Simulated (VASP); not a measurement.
# AlAs (P6_3mc) in VASP: notebook

The runs below take AlAs through single point, with PBE.

Everything below comes from runs of VASP 6.6.1. Logs are shortened: lines on timing, memory, paths and dates and some standing lists are left out, and cuts for length are marked.

## 1. The cell of the first run

The structure is hexagonal, space group P6_3mc (No. 186). Conventional cell: a = 3.682 Å, b = 3.682 Å, c = 6.841 Å, α = 90.00°, β = 90.00°, γ = 120.00°. Al (site symmetry 3m) is surrounded by 4 As at 2.29 to 2.56 Å. Around As (site symmetry 3m) lie 4 Al at 2.29 to 2.56 Å.

Measurements of this composition are mostly on another form, of space group No. 216.

## 2. Single point, PBE (strain -0.080 along x and y, +0.040 along z, atoms carried along)

The input, INCAR:

```
ALGO = Fast ; EDIFF = 1E-7
ENCUT = 520 ; GGA = PE
ISIF = 2 ; ISMEAR = 0
LASPH = T ; LCHARG = T
LELF = T ; LREAL = F
LVHAR = T ; LWAVE = F
NBANDS = 16 ; NELM = 60
PREC = Accurate ; SIGMA = 0.05
```

The input, KPOINTS:

```
k-points
0
Gamma
  9 9 4
```

The input, POSCAR:

```
AlAs
1.0
    3.6822025278      0.0000000000      0.0000000000
   -1.8411012639      3.1888809310      0.0000000000
    0.0000000000      0.0000000000      6.8409172000
Al As
2 2
Direct
    0.3333333333      0.6666666667      0.0006830000
    0.6666666667      0.3333333333      0.5006830000
    0.3333333333      0.6666666667      0.3753170000
    0.6666666667      0.3333333333      0.8753170000
```

Potentials or basis: VASP PAW PBE potentials, release 64 (Al, As).

Launch:

```console
cat potpaw_PBE.64/Al/POTCAR potpaw_PBE.64/As/POTCAR > POTCAR
mpirun -np 1 vasp_std > vasp.out
```

OUTCAR:

```text
EDIFF = 1E-7
   ENCUT = 520
   GGA = PE
   ISIF = 2
   ISMEAR = 0
   LASPH = T
   LREAL = F
   NELM = 60
   PREC = Accurate

 ion  position               nearest neighbor table
   1  0.333  0.667  0.001-   4 2.29   4 2.29   4 2.29   3 2.56
   2  0.667  0.333  0.501-   3 2.29   3 2.29   3 2.29   4 2.56
   3  0.333  0.667  0.375-   2 2.29   2 2.29   2 2.29   1 2.56
   4  0.667  0.333  0.875-   1 2.29   1 2.29   1 2.29   2 2.56

  LATTYP: Found a hexagonal cell.
 ALAT       =     3.6822025278
 C/A-ratio  =     1.8578329541

  Lattice vectors:

 A1 = (   3.6822025278,   0.0000000000,   0.0000000000)
 A2 = (  -1.8411012639,   3.1888809310,   0.0000000000)
 A3 = (   0.0000000000,   0.0000000000,   6.8409172000)

Analysis of symmetry for initial positions (statically):
=====================================================================
 Subroutine PRICEL returns:
 Original cell was already a primitive cell.

 Routine SETGRP: Setting up the symmetry group for a
 hexagonal supercell.

 Subroutine GETGRP returns: Found 12 space group operations
 (whereof  6 operations were pure point group operations)
 out of a pool of 24 trial point group operations.

The static configuration has the point symmetry C_3v.
 The point group associated with its full space group is C_6v.

Analysis of symmetry for dynamics (positions and initial velocities):
=====================================================================
 Subroutine PRICEL returns:
 Original cell was already a primitive cell.

 Routine SETGRP: Setting up the symmetry group for a
 hexagonal supercell.

 Subroutine GETGRP returns: Found 12 space group operations
 (whereof  6 operations were pure point group operations)
 out of a pool of 24 trial point group operations.

The dynamic configuration has the point symmetry C_3v.
 The point group associated with its full space group is C_6v.

 Subroutine INISYM returns: Found 12 space group operations
 (whereof  6 operations are pure point group operations),
 and found     1 'primitive' translations

----------------------------------------------------------------------------------------

                                     Primitive cell

  volume of cell :      80.3268

  direct lattice vectors                    reciprocal lattice vectors
     3.682202528  0.000000000  0.000000000     0.271576588  0.156794816  0.000000000
    -1.841101264  3.188880931  0.000000000     0.000000000  0.313589633  0.000000000
     0.000000000  0.000000000  6.840917200     0.000000000  0.000000000  0.146179229

  length of vectors
     3.682202528  3.682202528  6.840917200     0.313589633  0.313589633  0.146179229

  position of ions in fractional coordinates (direct lattice)
     0.333333333  0.666666667  0.000683000
     0.666666667  0.333333333  0.500683000
     0.333333333  0.666666667  0.375317000
     0.666666667  0.333333333  0.875317000

  ion indices of the primitive-cell ions
   primitive index   ion index
                 1           1
                 2           2
                 3           3
                 4           4

----------------------------------------------------------------------------------------

 KPOINTS: k-points

Automatic generation of k-mesh.
 Grid dimensions read from file:
 generate k-points for:    9    9    4

 Generating k-lattice:

  Cartesian coordinates                     Fractional coordinates (reciprocal lattice)
     0.030175176  0.017421646  0.000000000     0.111111111  0.000000000  0.000000000
     0.000000000  0.034843293  0.000000000     0.000000000  0.111111111  0.000000000
     0.000000000  0.000000000  0.036544807     0.000000000  0.000000000  0.250000000

  Length of vectors
     0.034843293  0.034843293  0.036544807

  Shift w.r.t. Gamma in fractional coordinates (k-lattice)
     0.000000000  0.000000000  0.000000000

 Subroutine IBZKPT returns following result:
 ===========================================

 Found     36 irreducible k-points:

 Following reciprocal coordinates:
            Coordinates               Weight
  0.000000  0.000000  0.000000      1.000000
  0.111111  0.000000  0.000000      6.000000
  0.222222 -0.000000  0.000000      6.000000
  0.333333  0.000000  0.000000      6.000000
  0.444444 -0.000000  0.000000      6.000000
  0.111111  0.111111  0.000000      6.000000
[... 16 lines left out ...]
  0.333333  0.222222  0.250000     24.000000
  0.333333  0.333333  0.250000      4.000000
 [... further k-points ...]
   k-points           NKPTS =     36   k-points in BZ     NKDIM =     36   number of bands    NBANDS=     16
   number of dos      NEDOS =    301   number of ions     NIONS =      4
   total plane-waves  NPLWV =  42336
   dimension x,y,z NGX =    28 NGY =   28 NGZ =   54
   dimension x,y,z NGXF=    56 NGYF=   56 NGZF=  108
   ions per type =               2   2
   NGX,Y,Z   is equivalent  to a cutoff of  12.64, 12.64, 13.12 a.u.
   NGXF,Y,Z  is equivalent  to a cutoff of  25.28, 25.28, 26.25 a.u.
 SYSTEM =  unknown system
   PREC   = accura    normal or accurate (medium, high low for compatibility)
   ISTART =      0    job   : 0-new  1-cont  2-samecut
   ICHARG =      2    charge: 1-file 2-atom 10-const
   ISPIN  =      1    spin polarized calculation?
   LNONCOLLINEAR =      F non collinear calculations
   LSORBIT =      F    spin-orbit coupling
   LASPH  =      T    aspherical Exc in radial PAW
   ENCUT  =  520.0 eV  38.22 Ry    6.18 a.u.   6.85  6.85 12.72*2*pi/ulx,y,z
   NELM   =     60;   NELMIN=  2; NELMDL= -5     # of ELM steps
   EDIFF  = 0.1E-06   stopping-criterion for ELM
   LREAL  =      F    real-space projection
   EDIFFG = 0.1E-05   stopping-criterion for IOM
   NSW    =      0    number of steps for IOM
   IBRION =     -1    ionic relax: 0-MD 1-quasi-New 2-CG
   NFREE  =      0    steps in history (QN), initial steepest desc. (CG)
   ISIF   =      2    stress and relaxation
   ISYM   =      2    0-nonsym 1-usesym 2-fastsym
   POTIM  = 0.5000    time-step for ionic-motion
   TEBEG  =    0.0;   TEEND  =   0.0 temperature during run
   PSTRESS=    0.0 pullay stress
   NELECT =      16.0000    total number of electrons
   NUPDOWN=      -1.0000    fix difference up-down
   EMIN   =  10.00;   EMAX   =-10.00  energy-range for DOS
   EFERMI =   0.00;   METHOD = LEGACY
   ISMEAR =     0;   SIGMA  =   0.05  broadening in eV -4-tet -1-fermi 0-gaus
   EFERMI_NEDOS =   21; number of points for ismear=-14 and -15
   IALGO  =     68    algorithm
   IMIX   =      4    mixing-type and parameters
     AMIX     =   0.40;   BMIX     =  1.00
     AMIX_MAG =   1.60;   BMIX_MAG =  1.00
  volume/ion in A,a.u.               =      20.08       135.52
  Fermi-wavevector in a.u.,A,eV,Ry     =   0.956081  1.806731 12.436963  0.914091
  Thomas-Fermi vector in A             =   2.084977
   LORBIT       =      0    0 simple, 1 ext, 2 COOP (PROOUT), +10 PAW based schemes
   GGA     = PE    functional components
   LHFCALC =     F    Hartree Fock is set to
   AEXX    =    0.0000 exact exchange contribution
   IVDW    =     0    specifies the selected vdW correction
   LEPSILON=     F    determine dielectric tensor
   LRPA    =     F    only Hartree local field effects (RPA)
 non-spin polarized calculation
 RMM-DIIS sequential band-by-band and
 Gauss-broadening in eV      SIGMA  =   0.05
  energy-cutoff  :      520.00
  volume of cell :       80.33
 maximum number of plane-waves:      2184
 NGX is ok and might be reduce to    28
   NGX = 13   NGY = 13   NGZ = 25

 number of electron      15.9999998 magnetization

 Free energy of the ion-electron system (eV)
  ---------------------------------------------------
  ext. energy  EPLUGINS =         0.00000000
  ---------------------------------------------------
  free energy    TOTEN  =       -17.65928488 eV

  energy without entropy =      -17.65928488  energy(sigma->0) =      -17.65928488

 E-fermi :   5.5720     XC(G=0):  -9.5204

 val. band max:        5.3398866489   @ k =   0.0000   0.0000   0.0000
 cond. band min:       6.7683174719   @ k =   0.4444  -0.0000   0.2500
 fundamental gap:      1.4284308229
 Fermi energy:         5.5720095334

 k-point     1 :       0.0000    0.0000    0.0000
  band No.  band energies     occupation
      1      -7.6626      2.00000
      2      -6.4528      2.00000
      3      -1.1976      2.00000
      4       4.3900      2.00000
      5       4.6484      2.00000
      6       4.6484      2.00000
[... 8 lines left out ...]
     15      11.1103      0.00000
     16      13.1685      0.00000

 k-point     2 :       0.1111    0.0000    0.0000
  band No.  band energies     occupation
      1      -7.5206      2.00000
      2      -6.3287      2.00000
      3      -1.0587      2.00000
      4       3.5801      2.00000
      5       4.3081      2.00000
      6       4.3536      2.00000
[... 8 lines left out ...]
     15      11.6666      0.00000
     16      11.8504      0.00000

 k-point     3 :       0.2222   -0.0000    0.0000
  band No.  band energies     occupation
      1      -7.1104      2.00000
      2      -5.9841      2.00000
      3      -0.6807      2.00000
      4       1.8309      2.00000
      5       2.5677      2.00000
      6       3.7897      2.00000
[... 8 lines left out ...]
     15      12.5807      0.00000
     16      12.8434      0.00000

 k-point     4 :       0.3333    0.0000    0.0000
  band No.  band energies     occupation
      1      -6.4970      2.00000
      2      -5.5338      2.00000
      3      -0.4549      2.00000
      4       0.6624      2.00000
      5       0.9942      2.00000
      6       3.3058      2.00000
[... 8 lines left out ...]
     15      12.6155      0.00000
     16      14.1053      0.00000

 k-point     5 :       0.4444   -0.0000    0.0000
  band No.  band energies     occupation
      1      -5.8881      2.00000
      2      -5.2546      2.00000
      3      -0.9792      2.00000
      4      -0.2011      2.00000
      5       1.1243      2.00000
      6       2.9886      2.00000
[... 8 lines left out ...]
     15      11.8479      0.00000
     16      13.9724      0.00000

 k-point     6 :       0.1111    0.1111    0.0000
  band No.  band energies     occupation
      1      -7.2441      2.00000
      2      -6.0935      2.00000
      3      -0.7971      2.00000
      4       2.4397      2.00000
      5       2.9832      2.00000
      6       3.8341      2.00000
[... 8 lines left out ...]
     15      11.4187      0.00000
     16      12.5769      0.00000
[... 267 lines left out ...]
 k-point    21 :       0.4444    0.1111    0.2500
  band No.  band energies     occupation
      1      -5.6192      2.00000
      2      -5.2744      2.00000
      3      -1.0215      2.00000
      4      -0.5669      2.00000
      5       1.7828      2.00000
      6       2.5471      2.00000
[... 8 lines left out ...]
     15      13.0824      0.00000
     16      14.2702      0.00000

 k-point    22 :       0.2222    0.2222    0.2500
  band No.  band energies     occupation
      1      -6.0591      2.00000
      2      -5.4735      2.00000
      3      -0.3352      2.00000
      4       0.3401      2.00000
      5       1.6064      2.00000
      6       1.8992      2.00000
[... 8 lines left out ...]
     15      11.9828      0.00000
     16      12.5555      0.00000

 k-point    23 :       0.3333    0.2222    0.2500
  band No.  band energies     occupation
      1      -5.5383      2.00000
      2      -5.2173      2.00000
      3      -0.6801      2.00000
      4      -0.3092      2.00000
      5       1.1889      2.00000
      6       2.0168      2.00000
[... 8 lines left out ...]
     15      12.8424      0.00000
     16      13.7134      0.00000

 k-point    24 :       0.3333    0.3333    0.2500
  band No.  band energies     occupation
      1      -5.2347      2.00000
      2      -5.2347      2.00000
      3      -0.4350      2.00000
      4      -0.4350      2.00000
      5       0.5898      2.00000
      6       1.4734      2.00000
[... 8 lines left out ...]
     15      13.4652      0.00000
     16      13.8183      0.00000

 [... further k-points ...]

------------------------ aborting loop because EDIFF is reached ----------------------------------------

  FORCE on cell =-STRESS in cart. coord.  units (eV):
  Direction    XX          YY          ZZ          XY          YZ          ZX
  --------------------------------------------------------------------------------------
  -------------------------------------------------------------------------------------
  Total       12.6107592     12.6107592      0.3222820      0.0000000      0.0000000      0.0000000
  in kB      251.5309926    251.5309926      6.4281551      0.0000000      0.0000000      0.0000000
  external PRESSURE =     169.8300468 kB  Pullay stress =       0.0000000 kB

 VOLUME and BASIS-vectors are now :
 -----------------------------------------------------------------------------
  energy-cutoff  :      520.00
  volume of cell :       80.33
      direct lattice vectors                 reciprocal lattice vectors
     3.682202528  0.000000000  0.000000000     0.271576588  0.156794816  0.000000000
    -1.841101264  3.188880931  0.000000000     0.000000000  0.313589633  0.000000000
     0.000000000  0.000000000  6.840917200     0.000000000  0.000000000  0.146179229

 POSITION                                       TOTAL-FORCE (eV/Angst)
 -----------------------------------------------------------------------------------
     -0.00000      2.12592      0.00467         0.000000      0.000000      1.477641
      1.84110      1.06296      3.42513        -0.000000     -0.000000      1.477641
     -0.00000      2.12592      2.56751         0.000000     -0.000000     -1.477641
      1.84110      1.06296      5.98797        -0.000000      0.000000     -1.477641
 -----------------------------------------------------------------------------------
    total drift:                               -0.000000     -0.000000      0.000189

  FREE ENERGIE OF THE ION-ELECTRON SYSTEM (eV)
  ---------------------------------------------------
  free  energy   TOTEN  =       -17.6592848847 eV

  energy  without entropy=      -17.6592848847  energy(sigma->0) =      -17.65928488
```

Wall time 54 s (1 thread of AMD EPYC 7R13 (Zen 3), shared host); peak memory 0.17 GiB.

Results:

```
Free energy            : -17.6593 eV
Pressure               : 17.0 GPa
Largest force          : 1.478 eV/Å
Band gap on the k mesh : 1.43 eV, indirect (least direct gap 1.47 eV)
```

Forces on the atoms (eV/Å):
```
Al   0.000  0.000  1.478
Al   0.000  0.000  1.478
As   0.000  0.000 -1.478
As   0.000  0.000 -1.478
```

Stress tensor (GPa, compression positive):
```
25.15  0.00  0.00
 0.00 25.15  0.00
 0.00  0.00  0.64
```

Levels at points of the mesh, in eV from the valence-band top:
| k point | band 6 | band 7 | band 8 | band 9 | band 10 | band 11 |
| --- | --- | --- | --- | --- | --- | --- |
| (0.00, 0.00, 0.00) | -0.69 | 0.00 | 0.00 | 1.47 | 3.21 | 4.56 |
| (0.00, 0.00, 0.50) | -0.37 | -0.37 | -0.37 | 3.76 | 3.76 | 5.01 |

Caveat: so large a pressure means that the cell lies far from this level's equilibrium, or that cutoff or potentials fall short; an odd mesh through Γ misses points on the zone boundary, where band edges often lie; forces of over 1 eV/Å show positions far from the minimum, so gaps and moduli don't describe the material at rest.

(Continued in part 2 of 2.)
